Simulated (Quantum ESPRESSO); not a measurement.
# HgTe (Cmcm) in Quantum ESPRESSO: settings compared, part 2 of 3

Quantum ESPRESSO 7.5. The steps go on from the part before.

### 3 Single point, LDA, 28.27 Å³/atom

File pw.in:

```
&CONTROL
  calculation = 'scf'
  prefix = 'pwscf'
  outdir = './tmp'
  pseudo_dir = './pseudo'
  tprnfor = .true.
  tstress = .true.
  disk_io = 'nowf'
/
&SYSTEM
  ibrav = 0
  nat = 4
  ntyp = 2
  ecutwfc = 45
  ecutrho = 360
  nbnd = 26
  occupations = 'smearing'
  smearing = 'fd'
  degauss = 0.00367493
/
&ELECTRONS
  conv_thr = 8d-10
  electron_maxstep = 120
  mixing_beta = 0.5
/
ATOMIC_SPECIES
Hg   200.5920 hg_lda_v1.uspp.F.UPF
Te   127.6000 te_lda_v1.uspp.F.UPF
CELL_PARAMETERS angstrom
   2.9314290629   -3.3961554883    0.0000000000
   2.9314290629    3.3961554883    0.0000000000
   0.0000000000    0.0000000000    5.6797940534
ATOMIC_POSITIONS crystal
Hg     0.6569500000    0.3430500000    0.2500000000
Hg     0.3430500000    0.6569500000    0.7500000000
Te     0.2151910000    0.7848090000    0.2500000000
Te     0.7848090000    0.2151910000    0.7500000000
K_POINTS automatic
6 6 5 0 0 0
```

Potentials or basis: GBRV 1.5 LDA.

Launch:

```bash
> OMP_NUM_THREADS=1 mpirun -n 2 pw.x -nk 2 -in pw.in > pw.out
```

pw.out:

```text
This program is part of the open-source Quantum ESPRESSO suite
     for quantum simulation of materials; please cite
         "P. Giannozzi et al., J. Phys.:Condens. Matter 21 395502 (2009);
         "P. Giannozzi et al., J. Phys.:Condens. Matter 29 465901 (2017);
         "P. Giannozzi et al., J. Chem. Phys. 152 154105 (2020);
     in publications or presentations arising from this work. More details at

     Message from routine setup:
     using ibrav=0 with symmetry is DISCOURAGED, use correct ibrav instead

     K-points division:     npool     =       2
     Subspace diagonalization in iterative solution of the eigenvalue problem:
     a serial algorithm will be used

     G-vector sticks info
     --------------------
     sticks:   dense  smooth     PW     G-vecs:    dense   smooth      PW
     Sum        2039    1021    295                88171    31121    5035

     Using Slab Decomposition

     bravais-lattice index     =            0
     lattice parameter (alat)  =       8.4779  a.u.
     unit-cell volume          =     763.1785 (a.u.)^3
     number of atoms/cell      =            4
     number of atomic types    =            2
     number of electrons       =        36.00
     number of Kohn-Sham states=           26
     kinetic-energy cutoff     =      45.0000  Ry
     charge density cutoff     =     360.0000  Ry
     scf convergence threshold =      8.0E-10
     mixing beta               =       0.5000
     number of iterations used =            8  plain     mixing
     Exchange-correlation= SLA  PZ   NOGX NOGC
                           (   1   1   0   0   0   0   0)

     celldm(1)=   8.477933  celldm(2)=   0.000000  celldm(3)=   0.000000
     celldm(4)=   0.000000  celldm(5)=   0.000000  celldm(6)=   0.000000

     crystal axes: (cart. coord. in units of alat)
               a(1) = (   0.653414  -0.757001   0.000000 )
               a(2) = (   0.653414   0.757001   0.000000 )
               a(3) = (   0.000000   0.000000   1.266023 )

     reciprocal axes: (cart. coord. in units 2 pi/alat)
               b(1) = (  0.765212 -0.660501  0.000000 )
               b(2) = (  0.765212  0.660501 -0.000000 )
               b(3) = ( -0.000000  0.000000  0.789875 )

     PseudoPot. # 1 for Hg read from file:
     hg_lda_v1.uspp.F.UPF
     Pseudo is Ultrasoft + core correction, Zval = 12.0
     Generated by new atomic code, or converted to UPF format
     Using radial grid of  985 points,  6 beta functions with:
                l(1) =   0
                l(2) =   0
                l(3) =   1
                l(4) =   1
                l(5) =   2
                l(6) =   2
     Q(r) pseudized with  8 coefficients,  rinner =    2.000   2.000   2.000
                                                       2.000   2.000

     PseudoPot. # 2 for Te read from file:
     te_lda_v1.uspp.F.UPF
     Pseudo is Ultrasoft + core correction, Zval =  6.0
     Generated by new atomic code, or converted to UPF format
     Using radial grid of  891 points,  5 beta functions with:
                l(1) =   0
                l(2) =   0
                l(3) =   1
                l(4) =   1
                l(5) =   2
     Q(r) pseudized with  6 coefficients,  rinner =    1.800   1.800   1.800
                                                       1.800   1.800

     atomic species   valence    mass     pseudopotential
     Hg               12.00   200.59200     Hg( 1.00)
     Te                6.00   127.60000     Te( 1.00)

      8 Sym. Ops., with inversion, found ( 4 have fractional translation)

   Cartesian axes

     site n.     atom                  positions (alat units)
         1        Hg     tau(   1) = (   0.6534137  -0.2376226   0.3165057  )
         2        Hg     tau(   2) = (   0.6534137   0.2376226   0.9495170  )
         3        Te     tau(   3) = (   0.6534137   0.4312014   0.3165057  )
         4        Te     tau(   4) = (   0.6534137  -0.4312014   0.9495170  )

     number of k points=    39  Fermi-Dirac smearing, width (Ry)=  0.0037
                       cart. coord. in units 2pi/alat
        k(    1) = (   0.0000000   0.0000000   0.0000000), wk =   0.0111111
        k(    2) = (   0.0000000   0.0000000   0.1579751), wk =   0.0222222
        k(    3) = (   0.0000000   0.0000000   0.3159501), wk =   0.0222222
        k(    4) = (   0.1275353   0.1100835   0.0000000), wk =   0.0444444
        k(    5) = (   0.1275353   0.1100835   0.1579751), wk =   0.0888889
        k(    6) = (   0.1275353   0.1100835   0.3159501), wk =   0.0888889
[... 31 lines left out ...]
        k(   38) = (  -0.7652119   0.0000000   0.1579751), wk =   0.0222222
        k(   39) = (  -0.7652119   0.0000000   0.3159501), wk =   0.0222222

     Dense  grid:    88171 G-vectors     FFT dimensions: (  54,  54,  72)

     Smooth grid:    31121 G-vectors     FFT dimensions: (  40,  40,  48)

     Initial potential from superposition of free atoms

     starting charge      35.9995, renormalised to      36.0000
     Starting wfcs are   26 randomized atomic wfcs

     Self-consistent Calculation

     iteration #  1     ecut=    45.00 Ry     beta= 0.50
     Davidson diagonalization with overlap
     ethr =  1.00E-02,  avg # of iterations =  5.2

     Threshold (ethr) on eigenvalues was too large:
     Diagonalizing with lowered threshold

     Davidson diagonalization with overlap
     ethr =  2.53E-04,  avg # of iterations =  3.7

     total energy              =    -268.08696072 Ry
     estimated scf accuracy    <       0.09249470 Ry

     iteration #  2     ecut=    45.00 Ry     beta= 0.50
     Davidson diagonalization with overlap
     ethr =  2.57E-04,  avg # of iterations =  2.0
[... 43 lines left out ...]
     total energy              =    -268.11648186 Ry
     estimated scf accuracy    <          1.5E-09 Ry

     iteration #  9     ecut=    45.00 Ry     beta= 0.50
     Davidson diagonalization with overlap
     ethr =  4.05E-12,  avg # of iterations =  4.8

     End of self-consistent calculation

          k = 0.0000 0.0000 0.0000 (  3909 PWs)   bands (ev):

    -4.4788  -3.2259   0.7915   0.9169   0.9445   0.9954   1.0081   1.0954
     1.2088   1.2512   1.2963   1.9971   3.5940   4.9439   5.1226   5.1251
     6.7067   7.3718   7.4186   7.7401  11.8586  13.0009  14.0863  14.7065
    14.8315  15.1905

          k = 0.0000 0.0000 0.1580 (  3865 PWs)   bands (ev):

    -4.3432  -3.3051   0.7189   0.8956   0.9345   0.9365   1.0415   1.1723
     1.1762   1.2570   1.3429   1.4467   3.6020   5.0949   5.2557   6.1051
     6.1119   6.5356   7.4723   9.0508  12.0296  13.3153  13.4366  14.3025
    14.9372  15.0890
[... 148 lines left out ...]
          k =-0.1275-0.3303 0.3160 (  3882 PWs)   bands (ev):

    -3.6115  -3.3552   0.5376   0.7344   0.8261   0.8872   0.9676   1.0821
     1.2517   1.2637   1.3102   1.4300   2.6694   2.9966   5.7376   6.1918
     6.5953   7.1513   9.1514   9.5648  11.1958  12.0165  13.2588  14.0119
    14.3579  14.8321

          k = 0.0000-0.2202 0.0000 (  3886 PWs)   bands (ev):

    -4.2806  -3.2210   0.7439   0.9066   0.9313   1.0120   1.0451   1.0705
     1.1822   1.2638   1.2722   1.9421   3.8594   4.0389   4.6451   5.6240
     6.5550   7.0000   7.3540   8.9147  11.3350  12.6866  13.2127  14.0546
    14.2559  15.0725

          k = 0.0000-0.2202 0.1580 (  3890 PWs)   bands (ev):

    -4.1544  -3.2714   0.6877   0.8167   0.9393   0.9935   1.0222   1.1117
     1.1558   1.2571   1.2985   1.6513   3.3187   4.4776   4.8064   5.7749
     6.3430   7.4052   7.5986   9.3885  11.3684  12.1666  12.8401  14.0065
    14.8117  15.4681

          k = 0.0000-0.2202 0.3160 (  3868 PWs)   bands (ev):

    -3.8308  -3.4763   0.5778   0.7749   0.8942   0.9156   0.9169   1.0437
     1.2455   1.2512   1.3042   1.3894   3.3645   3.8234   5.2443   5.8261
     6.8052   7.3523   8.7629   9.5973  11.2006  12.4762  13.2466  13.4919
    13.7366  15.0672

          k = 0.5101 0.0000 0.0000 (  3888 PWs)   bands (ev):

    -3.5246  -3.4054   0.7802   0.7997   0.8106   0.9960   1.0591   1.1338
     1.2833   1.2899   1.3680   1.4033   2.5950   3.9947   4.8260   5.2698
     6.0520   6.4956   7.5572   9.4136  11.3489  13.7739  13.8541  14.2947
    14.6939  15.1476
[... 50 lines left out ...]
          k =-0.0000-0.4403 0.3160 (  3894 PWs)   bands (ev):

    -3.5298  -3.3277   0.5698   0.7299   0.9416   0.9927   1.0232   1.1457
     1.2603   1.3116   1.3676   1.5982   3.0384   3.2715   4.5887   5.2820
     5.4968   6.1935   9.0723   9.8364  12.3211  13.1211  14.0596  14.3711
    14.7566  14.8997

          k =-0.7652 0.0000 0.0000 (  3894 PWs)   bands (ev):

    -3.6331  -3.3370   0.8697   0.8751   0.9714   1.1053   1.2081   1.2349
     1.3474   1.3549   1.5817   1.9227   2.4240   3.4424   5.6317   5.7970
     5.8096   5.8812   5.9285   6.2854  10.9695  13.0947  15.0029  15.7673
    17.2125  17.4127

          k =-0.7652 0.0000 0.1580 (  3910 PWs)   bands (ev):

    -3.5577  -3.3055   0.8059   0.8899   0.8938   0.9369   1.2279   1.2831
     1.3321   1.3380   1.6150   1.9118   2.6398   3.6863   4.2465   4.4741
     5.6612   5.7351   7.5224   7.9973  11.5721  13.4845  14.9169  15.9073
    16.8165  17.0960

          k =-0.7652 0.0000 0.3160 (  3906 PWs)   bands (ev):

    -3.3933  -3.2878   0.6090   0.7100   0.9592   1.0874   1.0885   1.2727
     1.2825   1.3130   1.6972   1.8055   2.9951   3.3304   4.1845   4.2850
     4.8485   5.0199   9.4243   9.8791  12.7618  14.4211  14.4895  15.1792
    15.2033  15.7582

     the Fermi energy is     7.7264 ev

!    total energy              =    -268.11648186 Ry
     estimated scf accuracy    <          3.2E-11 Ry
     smearing contrib. (-TS)   =      -0.00090668 Ry
     internal energy E=F+TS    =    -268.11557518 Ry

     The total energy is F=E-TS. E is the sum of the following terms:
     one-electron contribution =     -42.36585726 Ry
     hartree contribution      =      48.99948232 Ry
     xc contribution           =    -106.07711352 Ry
     ewald contribution        =    -168.67208672 Ry

     convergence has been achieved in   9 iterations

     Forces acting on atoms (cartesian axes, Ry/au):

     atom    1 type  1   force =     0.00000000   -0.00194408   -0.00000000
     atom    2 type  1   force =    -0.00000000    0.00194408    0.00000000
     atom    3 type  2   force =     0.00000000   -0.00289761    0.00000000
     atom    4 type  2   force =    -0.00000000    0.00289761    0.00000000

     Total force =     0.004935     Total SCF correction =     0.000002

     Computing stress (Cartesian axis) and pressure

          total   stress  (Ry/bohr**3)                   (kbar)     P=      -22.47
  -0.00015674   0.00000000   0.00000000          -23.06        0.00        0.00
   0.00000000  -0.00014931   0.00000000            0.00      -21.96        0.00
   0.00000000   0.00000000  -0.00015226            0.00        0.00      -22.40

=------------------------------------------------------------------------------=
   JOB DONE.
=------------------------------------------------------------------------------=
```

Run time: 45 s. Hardware: 2 MPI ranks of Arm Neoverse V1, shared host; peak memory 0.5 GiB.

Results:

```
Free energy            : -3647.9106 eV
Pressure               : -2.2 GPa
Largest force          : 0.075 eV/Å
Band gap on the k mesh : none (metal or under the smearing width)
```

### 4 Single point, LDA, 28.87 Å³/atom

Changes to pw.in since step 3:

```diff
@@ -29,5 +29,5 @@
 CELL_PARAMETERS angstrom
-   2.9314290629   -3.3961554883    0.0000000000
-   2.9314290629    3.3961554883    0.0000000000
-   0.0000000000    0.0000000000    5.6797940534
+   2.9520736097   -3.4200728643    0.0000000000
+   2.9520736097    3.4200728643    0.0000000000
+   0.0000000000    0.0000000000    5.7197939209
 ATOMIC_POSITIONS crystal
```

Launch:

```bash
> OMP_NUM_THREADS=1 mpirun -n 2 pw.x -nk 2 -in pw.in > pw.out
```

It took 45 s on 2 MPI ranks of Arm Neoverse V1, shared host; peak memory 0.5 GiB.

It converged, with:

```
Free energy            : -3647.8695 eV
Pressure               : -3.2 GPa
Largest force          : 0.139 eV/Å
Band gap on the k mesh : none (metal or under the smearing width)
```

### 5 Single point, LDA, 29.48 Å³/atom

Changes to pw.in since step 4:

```diff
@@ -29,5 +29,5 @@
 CELL_PARAMETERS angstrom
-   2.9520736097   -3.4200728643    0.0000000000
-   2.9520736097    3.4200728643    0.0000000000
-   0.0000000000    0.0000000000    5.7197939209
+   2.9724333814   -3.4436603190    0.0000000000
+   2.9724333814    3.4436603190    0.0000000000
+   0.0000000000    0.0000000000    5.7592420221
 ATOMIC_POSITIONS crystal
```

Launch:

```bash
> OMP_NUM_THREADS=1 mpirun -n 2 pw.x -nk 2 -in pw.in > pw.out
```

Run time: 46 s. Hardware: 2 MPI ranks of Arm Neoverse V1, shared host; peak memory 0.5 GiB.

It converged, with:

| Property | Result |
| --- | --- |
| Free energy | -3647.8144 eV |
| Pressure | -4.1 GPa |
| Largest force | 0.198 eV/Å |
| Band gap on the k mesh | none (metal or under the smearing width) |

### 6 Single point, LDA, 30.08 Å³/atom

Changes to pw.in since step 5:

```diff
@@ -29,5 +29,5 @@
 CELL_PARAMETERS angstrom
-   2.9724333814   -3.4436603190    0.0000000000
-   2.9724333814    3.4436603190    0.0000000000
-   0.0000000000    0.0000000000    5.7592420221
+   2.9925180000   -3.4669290000    0.0000000000
+   2.9925180000    3.4669290000    0.0000000000
+   0.0000000000    0.0000000000    5.7981570000
 ATOMIC_POSITIONS crystal
```

Potentials or basis: GBRV 1.5 LDA.

Launch:

```bash
> OMP_NUM_THREADS=1 mpirun -n 2 pw.x -nk 2 -in pw.in > pw.out
```

Run time: 46 s. Hardware: 2 MPI ranks of Arm Neoverse V1, shared host; peak memory 0.52 GiB.

It converged, with:

```
Free energy            : -3647.7473 eV
Pressure               : -4.9 GPa
Largest force          : 0.251 eV/Å
Band gap on the k mesh : none (metal or under the smearing width)
```

### 7 Single point, LDA, 30.68 Å³/atom

Changes to pw.in since step 6:

```diff
@@ -29,5 +29,5 @@
 CELL_PARAMETERS angstrom
-   2.9925180000   -3.4669290000    0.0000000000
-   2.9925180000    3.4669290000    0.0000000000
-   0.0000000000    0.0000000000    5.7981570000
+   3.0123365776   -3.4898894638    0.0000000000
+   3.0123365776    3.4898894638    0.0000000000
+   0.0000000000    0.0000000000    5.8365565098
 ATOMIC_POSITIONS crystal
```

Launch:

```bash
> OMP_NUM_THREADS=1 mpirun -n 2 pw.x -nk 2 -in pw.in > pw.out
```

Run time: 47 s. Hardware: 2 MPI ranks of Arm Neoverse V1, shared host; peak memory 0.52 GiB.

Results (log left out):

```yaml
Free_energy: -3647.6698 eV
Pressure: -5.5 GPa
Largest_force: 0.299 eV/Å
Band_gap_on_the_k_mesh: none (metal or under the smearing width)
```

### 8 Single point, LDA, 31.28 Å³/atom

Changes to pw.in since step 7:

```diff
@@ -29,5 +29,5 @@
 CELL_PARAMETERS angstrom
-   3.0123365776   -3.4898894638    0.0000000000
-   3.0123365776    3.4898894638    0.0000000000
-   0.0000000000    0.0000000000    5.8365565098
+   3.0318977528   -3.5125517187    0.0000000000
+   3.0318977528    3.5125517187    0.0000000000
+   0.0000000000    0.0000000000    5.8744572894
 ATOMIC_POSITIONS crystal
```

Launch:

```bash
> OMP_NUM_THREADS=1 mpirun -n 2 pw.x -nk 2 -in pw.in > pw.out
```

It took 47 s on 2 MPI ranks of Arm Neoverse V1, shared host; peak memory 0.54 GiB.

The run converged. Its results:

- Free energy: -3647.5833 eV
- Pressure: -6.1 GPa
- Largest force: 0.343 eV/Å
- Band gap on the k mesh: none (metal or under the smearing width)

### 9 Single point, LDA, 31.88 Å³/atom

Changes to pw.in since step 8:

```diff
@@ -29,5 +29,5 @@
 CELL_PARAMETERS angstrom
-   3.0318977528   -3.5125517187    0.0000000000
-   3.0318977528    3.5125517187    0.0000000000
-   0.0000000000    0.0000000000    5.8744572894
+   3.0512097241   -3.5349252628    0.0000000000
+   3.0512097241    3.5349252628    0.0000000000
+   0.0000000000    0.0000000000    5.9118752236
 ATOMIC_POSITIONS crystal
```

Potentials or basis: GBRV 1.5 LDA.

Launch:

```bash
> OMP_NUM_THREADS=1 mpirun -n 2 pw.x -nk 2 -in pw.in > pw.out
```

Run time: 47 s. Hardware: 2 MPI ranks of Arm Neoverse V1, shared host; peak memory 0.54 GiB.

It converged, with:

* Free energy: -3647.4892 eV
* Pressure: -6.5 GPa
* Largest force: 0.382 eV/Å
* Band gap on the k mesh: none (metal or under the smearing width)

### 10 Equation of state, LDA

No new run: the results of the series are fitted here.

Results:

- Equilibrium volume: 27.18 Å³/atom (rough: see the caveat)
- Bulk modulus at fixed shape and positions: 63 GPa (rough)

Energy against volume, from the lowest point:
```tsv
volume (Å³/atom)	energy (meV/atom)
28.273	0.00
28.874	10.28
29.476	24.04
30.077	40.81
30.679	60.20
31.281	81.82
31.882	105.34
```

Caveat: the minimum lies near or beyond the end of the volumes run; the cell was scaled at fixed shape and fractional positions, which overstates the stiffness of a crystal with free parameters, most of all of layers and chains.

(Part 2 of 3 ends here.)
